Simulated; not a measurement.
Input file:

```yaml
crystal:
  lattice:
    - [1.844424916, 1.0648792217, 9.01985075]
    - [-1.844424916, 1.0648792217, 9.01985075]
    - [0.0, -2.1297584434, 9.01985075]
  atoms:
    - { symbol: "Y", position: [0.21683, 0.21683, 0.21683] }
    - { symbol: "Y", position: [0.78317, 0.78317, 0.78317] }
    - { symbol: Cl, position: [0.3883, 0.3883, 0.3883] }
    - { symbol: Cl, position: [0.6117, 0.6117, 0.6117] }
basis:
  ecutwfc: 420
kpoints:
  mp_grid: { grid: [15, 15, 15] }
hamiltonian:
  xc: pbe
scf:
  occupations: { method: gaussian, width: 0.1 }
output:
  forces: true
  stress: true
  eigenvalues: true
```

Run as
```bash
dft run input.yaml --threads 1 --pin off --max-ram 1331MiB --backend cpu --events-out ev --progress --plain --runs-dir out
```

These are results of DFT PBE, scalar-relativistic, plane waves, PAW, not measurements.

Abridged output (final results; tables in files aren't shown):

```
SCF 1 converged in 7 iterations: F = -9862.088254 eV  dr2 = 3.30e-8
SCF converged after 7 iterations
Free energy (F): -9862.088254 eV
Harris-Foulkes:  -9862.088254 eV  (|F-HF|=5.90e-9)
Internal energy: -9862.036642 eV  (E = F + TS)
E sigma→0 (E₀):  -9862.062448 eV
Entropy (-TS):   -0.051611 eV (-12.903 meV/atom)
Fermi energy:    8.109505 eV
--- Per-component energies (eV) ---
  E_band       = -279.699231
  E_kinetic    = 937.253130
  E_local      = -1878.894327  (includes V_loc(G=0)·N_el)
  E_nonlocal   = 156.658703
  E_hartree    = 625.243285
  E_xc         = -562.955321
  E_vxc        = -644.917578  (∫ρ·V_xc dr)
  E_paw        = -6969.413934  (= ΣΔE_a)
  E_vpaw       = -100.287757  (= ΣTr[D̂ρ^β])
  E_aug_tail   = 0.000185  (compensation charges beyond the density's cutoff)
  E_ewald      = -2169.928363
  E_smearing   = -0.051611  (= −TS)
--- Forces (eV/Å), atoms counted from 1 ---
  atom   1  Y      0.00000000     0.00000000    -0.13662414
  atom   2  Y      0.00000000     0.00000000     0.13662414
  atom   3  Cl     0.00000000     0.00000000    -0.52260746
  atom   4  Cl     0.00000000     0.00000000     0.52260746
--- Stress (GPa, compression-positive) ---
        3.693078       0.000000       0.000000
        0.000000       3.693078       0.000000
        0.000000       0.000000       6.140069
  P = ⅓ Tr σ = 4.5087 GPa (45.087 kbar)
--- Band table (eV; the first three rows and the last of 344) ---
  k-point 0: bands = ["-34.5460", "-34.4961", "-14.8182", "-14.4764", "-14.4196", "-14.4196", "-14.3566", "-14.3566", "-8.6737", "-8.4401", "2.0037", "3.0923", "3.7192", "3.7192", "3.8459", "3.8459", "6.1114", "8.1846", "9.9143", "9.9143", "10.1991", "10.5085"]
  k-point 1: bands = ["-34.5441", "-34.4951", "-14.8101", "-14.5015", "-14.4244", "-14.4110", "-14.3756", "-14.3592", "-8.6586", "-8.4321", "2.0472", "3.1140", "3.6362", "3.7035", "3.7267", "3.8371", "6.2006", "8.1557", "9.7457", "9.9370", "10.2314", "10.5452"]
  k-point 2: bands = ["-34.5387", "-34.4925", "-14.7870", "-14.5569", "-14.4380", "-14.4357", "-14.3949", "-14.3669", "-8.6164", "-8.4098", "2.1655", "3.1594", "3.4082", "3.4594", "3.6606", "3.8093", "6.4026", "8.0864", "9.3675", "10.0147", "10.2423", "10.6220"]
  k-point 343: bands = ["-34.5441", "-34.4951", "-14.8082", "-14.5033", "-14.4244", "-14.4114", "-14.3756", "-14.3593", "-8.6308", "-8.4606", "2.2058", "2.8356", "3.6570", "3.7334", "3.7348", "3.8043", "6.5352", "7.9151", "9.7069", "9.8982", "10.1288", "10.5076"]
```

Self-consistency was reached.

The cell holds layers, and where no dispersion correction was added their binding is poorly described.

Run time: the PBE single point behind this (4 atoms in its input) took 28 s on one thread (processor not recorded). The program was a development build.
